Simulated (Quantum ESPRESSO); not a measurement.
MnSe:

```
Se Mn
1.0
     0.00000    2.91000    2.91000
     2.91000    0.00000    2.91000
     2.91000    2.91000    0.00000
Se Mn
1 1
Direct
  0.75000 0.75000 0.75000
  0.00000 0.00000 0.00000
```

Base run:

- Program: Quantum ESPRESSO 7.5
- Functional: PBEsol
- Potentials or basis: GBRV 1.5 PBEsol
- Cutoff: 612 eV
- Density cutoff: 4898 eV
- k mesh: 8 × 8 × 8
- Occupations: fermi-dirac, width 0.05 eV
- Spin: collinear spin, ferromagnetic start
- Starting moments: [0.0, 4.0] μB

Its results: band gap on the k mesh none (metal or under the smearing width); pressure -0.3 GPa; net moment 4.88 μB per cell; site moments Se +0.08; Mn +4.19 μB.

Problem. The run is repeated on the same cell with these changes: functional from PBEsol to LDA; potentials or basis from GBRV 1.5 PBEsol to GBRV 1.5 LDA. What comes out?

Solution. Band gap on the k mesh none (metal or under the smearing width); pressure -3.3 GPa; net moment 4.78 μB per cell; site moments Se +0.09; Mn +4.11 μB.

Caveats: a cell with one magnetic atom can't hold antiferromagnetic order, which such compounds often take; semilocal functionals often make such compounds metallic where correlation or magnetic order opens a gap, which also shifts bond lengths; some levels on the path didn't converge (some runs).

Wall times with 2 atoms in the input: PBEsol single point, 72 s; LDA band structure, 3.5 min. They ran on 2 MPI ranks of Intel Xeon at 2.5 GHz (Skylake/Cascade Lake). Each time covers all that its run computed. The hosts were shared, so the times are rough.
